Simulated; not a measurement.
# CuF2: equation of state with r2SCAN

The system is CuF2.

```
Cu F
1.0
     3.74701    0.00000    0.00000
     0.00000    3.74701    0.00000
     0.00000    0.00000    3.60731
Cu F
1 2
Direct
  0.00000 0.00000 0.00000
  0.00000 0.50000 0.00000
  0.50000 0.00000 0.00000
```

The cell comes from a database or a generator and needn't be the stable form of this composition.

```
Program             : unnamed code
Task                : equation of state
Functional          : r2SCAN
Potentials or basis : built-in PAW
Cutoff              : 500 eV
Density cutoff      : 2000 eV
k mesh              : 7 × 7 × 7
Occupations         : fermi-dirac, width 0.05 eV
Spin                : no spin polarisation
```

The equilibrium volume is 16.15 Å³/atom and the bulk modulus at fixed shape and positions is 81 GPa. The pressure derivative of the bulk modulus is 4.7.

Energy against volume, from the lowest point:
```tsv
volume (Å³/atom)	energy (meV/atom)
15.869	1.18
16.207	0.00
16.545	2.33
16.882	7.76
17.220	15.95
17.558	26.59
17.895	39.40
```

All runs of the series together: 24 s on 2 threads of AMD EPYC 7R43 64-Core Processor (Zen 3), with other jobs on the host.

Caveat: the cell was scaled at fixed shape and fractional positions, which overstates the stiffness of a crystal with free parameters, most of all of layers and chains; the PAW data sets were made with another functional, which shifts forces and pressure a little; the run has no spin polarisation.
